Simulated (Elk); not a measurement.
The cell is the one relaxed in the Materials Project (mp-894), not relaxed further here; entries there can be hypothetical.

A run on ZnPt: DFT, PBE, all-electron APW+lo, Dirac cores, scalar-relativistic bands (Elk 11.2.3 with local patches). The input:

```
tasks
  0
  110
  115

xctype
  20

rgkmax
  8.0

gmaxvr
  16.0

lmaxapw
  10

lmaxo
  7

lmaxi
  1

nrmtscf
  2.0

nempty
  8

epspot
  1e-06

epsengy
  1e-05

maxscl
  120

hmaxvr
  6.0

lradstp
  4

swidth
  0.001

tforce
  .true.

sppath
  './'

avec
  5.38735022326 0.00000000000 0.00000000000
  0.00000000000 5.38735022326 0.00000000000
  0.00000000000 0.00000000000 6.60377054794

atoms
  2
  'Zn.in'
  1
  0.500000000000 0.500000000000 0.500000000000   0.000 0.000 0.000
  'Pt.in'
  1
  0.000000000000 0.000000000000 0.000000000000   0.000 0.000 0.000

ngridk
  12 12 9
```

Sphere radii set in the species files: Pt 2.48, Zn 2.13 bohr.

Total energy and RMS change of the potential by loop (first and last loops):

| loop | E (Ha) | RMS ΔV (Ha) |
| --- | --- | --- |
| 1 | -20243.461419 | – |
| 2 | -20243.725938 | 2.07e-01 |
| 3 | -20245.527309 | 2.00e-01 |
| 4 | -20248.407539 | 1.66e-01 |
| 5 | -20246.185184 | 7.62e-02 |
| 11 | -20242.873162 | 3.18e-05 |
| 12 | -20242.871087 | 9.14e-06 |
| 13 | -20242.870678 | 1.75e-06 |
| 14 | -20242.870641 | 4.72e-07 |
| 15 | -20242.870629 | 2.93e-07 |
| 16 | -20242.870629 | 5.52e-08 |
| 17 | -20242.870630 | 4.16e-08 |
| 18 | -20242.870628 | – |

Messages:

```
Error(writeefg): lmaxi too small for calculating the EFG : 1
 Run the ground-state calculation again with lmaxi >= 2
```

Task: Can this result be used?

Result: In part. The ground state converged and stands; the field-gradient step (task 115) then stopped, since the gradient needs l = 2 in the inner part of the spheres and lmaxi = 1 leaves it out. lmaxi of 2 or more cures it.

Timing: the Elk run behind this (2 atoms in its input) lasted 1.8 min of wall time on one thread of Arm Neoverse N1. Launch command: `OMP_NUM_THREADS=1 elk`. The host was shared, so the time is rough.
